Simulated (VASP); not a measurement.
## TaGa3: single point with HSE06

TaGa3:

```xyz
4
Lattice="0.0000 3.7645 0.0000 3.7645 0.0000 0.0000 1.8823 1.8823 -4.4399" Properties=species:S:1:pos:R:3 pbc="T T T"
Ga    1.8823    1.8823    0.0000
Ga    1.8823    3.7645   -2.2200
Ga    3.7645    1.8823   -2.2200
Ta    0.0000    0.0000    0.0000
```

- Program: VASP 6.6.1
- Task: single point
- Functional: HSE06
- Potentials or basis: VASP PAW PBE potentials, release 64 (Ga_d, Ta_pv)
- Cutoff: 520 eV
- k mesh: 3 × 3 × 3
- Occupations: fermi-dirac, width 0.0164 eV
- Spin: no spin polarisation

```json
{"Pressure": "1.1 GPa", "Band gap on the k mesh": "none (metal or under the smearing width)"}
```

Stress tensor (GPa, compression positive):
```
 3.78  0.00  0.00
 0.00  3.78  0.00
 0.00  0.00 -4.14
```

Levels at points of the mesh, in eV from the Fermi level:
| k point | band 21 | band 22 | band 23 | band 24 | band 25 | band 26 | band 27 | band 28 | band 29 | band 30 |
| --- | --- | --- | --- | --- | --- | --- | --- | --- | --- | --- |
| (0.00, 0.00, 0.00) | -4.64 | -3.16 | -2.93 | -2.93 | 0.15 | 0.62 | 1.48 | 1.48 | 3.58 | 4.15 |

It took 25 min on 1 thread of Intel(R) Xeon(R) 6975P-C (Granite Rapids), with other jobs on the host, peak memory 0.29 GiB.

Caveat: the k mesh is coarse (spacing up to 0.60 Å⁻¹), so the values aren't converged, least of all with exact exchange; the PAW data sets were made with another functional, which shifts forces and pressure a little. Spin-orbit coupling is left out, which matters for the levels of Ta.
